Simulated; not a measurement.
# ZnNi, one cell by several methods

```xyz
2
Lattice="2.6966 0.0000 0.0000 0.0000 2.6966 0.0000 0.0000 0.0000 3.1820" Properties=species:S:1:pos:R:3 pbc="T T T"
Zn    1.3483    1.3483    1.5910
Ni    0.0000    0.0000    0.0000
```

Atoms are numbered in the order listed.

The conventional cell has a = 2.697 Å, b = 2.697 Å, c = 3.182 Å, α = 90.00°, β = 90.00°, γ = 90.00°. Zn (atom 1) has 8 Ni at 2.48 Å and 4 Zn at 2.70 Å as nearest neighbours. Ni (atom 2) has 8 Zn at 2.48 Å and 4 Ni at 2.70 Å as nearest neighbours.

Structure from Materials Project entry mp-429 (possibly hypothetical), not relaxed further.

Spin polarisation is left out, and whether a magnetic state lies lower isn't shown here.

All numbers are computed: DFT, r2SCAN, PAW with the program's default frozen-core files, scalar-relativistic; DFT, r2SCAN, all-electron PAW with datasets made for the crystal, scalar-relativistic; DFT, r2SCAN, all-electron LAPW, scalar-relativistic.

For PAW: a Γ-centred 12×12×10 k mesh, Fermi–Dirac smearing of 0.03 eV, cutoff 500 eV, no spin polarisation; the PAW files were made with PBE, and the program remakes their frozen cores for this functional. The crystal-made all-electron datasets (AE datasets) take a cutoff of 320 eV at this cell. LAPW targets a basis error of 1 meV/atom. The runs share mesh, smearing and spin set-up. Plane-wave (PAW) pressures include the program's estimate of the Pulay term.

Stress and pressure are positive in compression.

In a metal, gradients converge slowly with the k mesh: the values move by tens of per cent from one mesh to another, at times in sign, so only the comparison on one mesh counts.

Levels count from the Fermi level.

```
                             quantity     PAW  AE datasets    LAPW
                       pressure (GPa)       ?        -0.20   -0.21
                      stress xx (GPa)       ?        -0.45   -0.46
                      stress zz (GPa)    0.34         0.32    0.30
       highest filled level at Z (eV)  -0.914       -0.910  -0.910
         lowest empty level at Z (eV)  14.930       14.945  14.945
       highest filled level at Γ (eV)  -0.864       -0.861  -0.861
         lowest empty level at Γ (eV)   3.874        3.871   3.871
       highest filled level at M (eV)  -0.318       -0.315  -0.316
         lowest empty level at M (eV)   4.950        4.956   4.956
field gradient Vzz at Zn1 (10²¹ V/m²)   -1.25        -1.27       –
field gradient Vzz at Ni2 (10²¹ V/m²)    1.42         1.42       –
```

(1) Fill in "PAW" for the row "stress xx (GPa)".

(2) What belongs in the row "pressure (GPa)", column "PAW"?

## Answers

(1) -0.39.

(2) -0.15.

Timing: 3 timed runs behind this (inputs of 2 atoms) needed 35 to 55 s of wall time each, on one thread of Arm Neoverse V1. Launch command: `dft run input.yaml --threads 1 --pin off --max-ram 2048MiB --backend cpu --events-out ev --progress --plain --runs-dir out`. The hosts were shared with other jobs. The program was a development build.
